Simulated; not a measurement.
**YHg: relaxation of cell and atoms with LDA**

Crystal: YHg.

```
Hg Y
1.0
     3.68000    0.00000    0.00000
     0.00000    3.68000    0.00000
     0.00000    0.00000    3.68000
Hg Y
1 1
Direct
  0.00000 0.00000 0.00000
  0.50000 0.50000 0.50000
```

| Item | Value |
| --- | --- |
| Program | unnamed code |
| Task | relaxation of cell and atoms |
| Functional | LDA |
| Potentials or basis | all-electron LAPW, scalar-relativistic |
| Basis error allowed | 0.001 eV/atom |
| k mesh | 7 × 7 × 7 |
| Occupations | fermi-dirac, width 0.05 eV |
| Spin | no spin polarisation |

| Item | Value |
| --- | --- |
| Relaxed volume | 23.81 Å³/atom |
| Relaxed cell | a = 3.625 Å, b = 3.625 Å, c = 3.625 Å, α = 90.00°, β = 90.00°, γ = 90.00° |
| Space group after relaxing (to 0.05 Å) | Pm-3m (No. 221) |
| Energy gained by relaxing | 12.2 meV/atom |
| Ionic steps | 5 |
| Pressure after relaxing | 0.0 GPa |

Step by step:
```
step  energy change (eV)  largest force (eV/Å)  volume (Å³)
   1              0.0000                0.0000        49.84
   2             -0.0109                0.0000        46.08
   3             -0.0244                0.0000        47.74
   4             -0.0244                0.0000        47.62
   5             -0.0244                0.0000        47.62
```

Final structure:
```
Hg Y
1.0
     3.62468    0.00000    0.00000
     0.00000    3.62468    0.00000
     0.00000    0.00000    3.62468
Hg Y
1 1
Direct
  0.00000 0.00000 0.00000
  0.50000 0.50000 0.50000
```

Run time: 21 s on 1 thread of Arm Neoverse V2, with other jobs on the host, peak memory 0.28 GiB.

The run has no spin-orbit coupling, so splittings on Hg are missing. LDA usually gives volumes a few per cent too small.
